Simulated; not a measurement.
CdO2:

```
Cd O
1.0
     2.71467   -5.95232    0.00000
     2.71467    5.95232    0.00000
    -2.44315    0.00000    2.71491
Cd O
2 4
Direct
  0.11661 0.82320 0.93899
  0.82320 0.11661 0.93899
  0.22258 0.69969 0.42349
  0.69969 0.22258 0.42349
  0.66833 0.66833 0.82474
  0.04660 0.04660 0.63029
```

The cell comes from a database or a generator and needn't be the stable form of this composition.

```yaml
Program: an electronic-structure code
Task: single point
Functional: PBE
Potentials_or_basis: built-in PAW
Cutoff: "420 eV (not typed: the program's choice for these potentials)"
k_mesh: 7 × 7 × 10
Occupations: fermi-dirac, width 0.05 eV
Spin: no spin polarisation
```

On this cell: pressure -3.6 GPa; largest force 1.829 eV/Å; band gap on the k mesh none (metal or under the smearing width).

The same run follows on a disturbed copy (atoms moved at random, drawn with an rms of 0.05 Å):

```
Cd O
1.0
     2.71467   -5.95232    0.00000
     2.71467    5.95232    0.00000
    -2.44315    0.00000    2.71491
Cd O
2 4
Direct
  0.11506 0.82346 0.94512
  0.81756 0.11239 0.94474
  0.22665 0.69897 0.42333
  0.68589 0.20779 0.40353
  0.65571 0.66023 0.81072
  0.03266 0.03073 0.63021
```

**Question.** What changes?

**Answer.** The energy (extrapolated to zero smearing) moves by +12.5 meV/atom; pressure -3.4 GPa; largest force 1.527 eV/Å; band gap on the k mesh none (metal or under the smearing width).

Forces in eV/Å, atoms in the order of the input:
```
Cd  -0.244 -0.281  0.022
Cd   0.351  0.173  0.046
O   -0.204  0.208 -0.513
O    0.095  0.033  0.092
O   -0.056 -0.260  1.504
O    0.059  0.127 -1.151
```

Stress tensor (GPa, compression positive):
```
-1.35 -0.11 -1.74
-0.11 -1.86 -0.04
-1.74 -0.04 -7.06
```

Caveats: forces of over 1 eV/Å show positions far from the minimum, so gaps and moduli don't describe the material at rest (some runs).

Time and hardware: of two timed runs behind this (PBE single point; inputs of 6 atoms), the shorter took 13 s of wall time and the longer 34 s, on 2 threads of AMD EPYC 9R14 (Zen 4). Launch command: `dft run input.yaml --threads 2 --pin off --max-ram 5120MiB --backend cpu --events-out ev --progress --plain --runs-dir out`. The hosts were shared, and the program was a development build.
